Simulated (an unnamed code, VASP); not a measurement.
## One calculation of Te2Mo, two programs

```
Te Mo
1.0
     3.51820    0.00000    0.00000
    -1.75910    3.04685    0.00000
     0.00000    0.00000   13.97360
Te Mo
4 2
Direct
  0.66667 0.33333 0.37900
  0.33333 0.66667 0.87900
  0.66667 0.33333 0.12100
  0.33333 0.66667 0.62100
  0.66667 0.33333 0.75000
  0.33333 0.66667 0.25000
```

Alike in both runs: task relaxation of cell and atoms; functional revPBE; k mesh 9 × 9 × 2; occupations fermi-dirac, width 0.05 eV; no spin polarisation.

|  | VASP | unnamed code |
| --- | --- | --- |
| version | VASP 6.6.1 | unnamed code |
| potentials or method | VASP PAW PBE potentials, release 64 (Te, Mo_sv) | unnamed-code PAW |
| plane-wave cutoff (eV) | 600 | 420 |
| valence electrons in the cell | 52 | 92 |

```csv
,VASP,unnamed code,unnamed code less VASP
relaxed volume (Å³/atom),33.49,36.58,+3.095
relaxed cell length with the largest relative difference (Å),18.098,19.764,+1.6659
energy change over the relaxation (meV/atom),-45,-50,-4.5
```

One of these differences is far larger than is usual between the two programs; its cause wasn't traced. The two sets of potentials don't hold the same shells in valence.

Caveats: the volume moved by over 15 %; this functional lacks dispersion, which binds the layers, so the pressure and a relaxed spacing across them are unreliable, and here the layers came unbound; the PAW data sets were made with another functional, which shifts forces and pressure a little (VASP); the volume moved by +34 % from the deposited cell, more than functionals usually miss (VASP). A k mesh can miss the band edges. Zero-point motion and thermal expansion aren't in these numbers.

How long it took:

|  | VASP | unnamed code |
| --- | --- | --- |
| wall time | not given | 298 s |
| run on | 1 core | 2 threads |
| processor | AMD EPYC 9R45 (Zen 5) | Intel Xeon at 2.5 GHz (Skylake/Cascade Lake) |
| launch command | `mpirun -np 1 vasp_std > vasp.out` | `dft run input.yaml --threads 2 --pin off --max-ram 5632MiB --backend cpu --events-out ev --progress --plain --runs-dir out` |

Each time is that of a single run on a shared host, so it is rough. The unnamed code's time covers its whole relaxation, of 21 steps. The unnamed code was a development build.
